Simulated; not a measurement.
# RbHO: the cell at several levels of theory

An exercise on one series of results from a longer session: the logs are not shown, and one member is left open.

The runs shown are made with an electronic-structure code. PAW datasets, plane waves, zero pressure. The values are computed, spin-unpolarised, and not measurements.

**The cell**

The symmetry is P2_1/m (No. 11, monoclinic); conventional cell a = 4.172 Å, b = 4.156 Å, c = 5.952 Å, β = 104.2°, 16.68 Å³ an atom. Near Rb stand 4 H at 2.78–3.17 Å and 5 O at 2.78–3.02 Å; near H stand 1 O at 0.97 Å; near O stand 1 H at 0.97 Å.

As a file:

```xyz
6
Lattice="4.1724 0.0000 0.0000 0.0000 4.1562 0.0000 -1.4557 0.0000 5.7717" Properties=species:S:1:pos:R:3 pbc="T T T"
Rb    0.3036    1.0391    1.6639
Rb    2.4131    3.1172    4.1078
H     0.6511    1.0391    5.3235
H     2.0656    3.1172    0.4482
O     0.2522    1.0391    4.4436
O     2.4645    3.1172    1.3281
```

The first run:

The input, input.yaml:

```yaml
crystal:
  lattice:
    - [4.1723591175, 0.0, 0.0]
    - [0.0, 4.15620205, 0.0]
    - [-1.4556818735, 0.0, 5.7717259413]
  atoms:
    - { symbol: Rb, position: [0.17333676, 0.25, 0.28828131] }
    - { symbol: Rb, position: [0.82666324, 0.75, 0.71171869] }
    - { symbol: H, position: [0.4778489, 0.25, 0.92234969] }
    - { symbol: H, position: [0.5221511, 0.75, 0.07765031] }
    - { symbol: O, position: [0.32904153, 0.25, 0.76989259] }
    - { symbol: O, position: [0.67095847, 0.75, 0.23010741] }
kpoints:
  mp_grid: { grid: [6, 6, 4] }
hamiltonian:
  xc: pbe
scf:
  occupations: { method: fermi_dirac, width: 0.02 }
relax:
  f_tol: 0.005
  cell: {}
```

Launch:

```
> dft run input.yaml --threads 4 --pin off --max-ram 5529MiB --backend cpu --events-out ev --progress --plain --runs-dir out
```

Steps of the session up to this table: PBE: cell and atoms; Relaxing with r2SCAN; Relaxation with PBEsol; Relaxation with LDA.

One table of the session follows, with a row left open; its other results are not shown here.

| level | a (Å) | b (Å) | c (Å) | β (°) | volume (Å³/atom) |
| --- | --- | --- | --- | --- | --- |
| PBE | ? | ? | ? | ? | ? |
| r2SCAN | 4.156 | 4.180 | 5.966 | 103.622 | 16.790 |
| PBEsol | 4.147 | 4.120 | 5.966 | 104.482 | 16.449 |
| LDA | 4.084 | 3.973 | 5.734 | 105.035 | 14.977 |

Estimate the missing values for PBE.

As computed: a (Å): 4.224; b (Å): 4.243; c (Å): 6.350; β (°): 104.259; volume (Å³/atom): 18.383. In the column «a (Å)» it is the highest.

LDA gives the smallest cell and PBE the largest; they differ by 22.7 % in volume, a mean of 7.1 % in length.

Wall-clock times with 6 atoms in the input: LDA relaxation, 22 s; PBEsol relaxation, 26 s; PBE relaxation, 33 s; r2SCAN relaxation, 37 s. They ran on 4 threads of AMD EPYC 7R43 (Zen 3). This isn't a like-for-like benchmark. The hosts were shared, so the times are rough. The program was a development build.
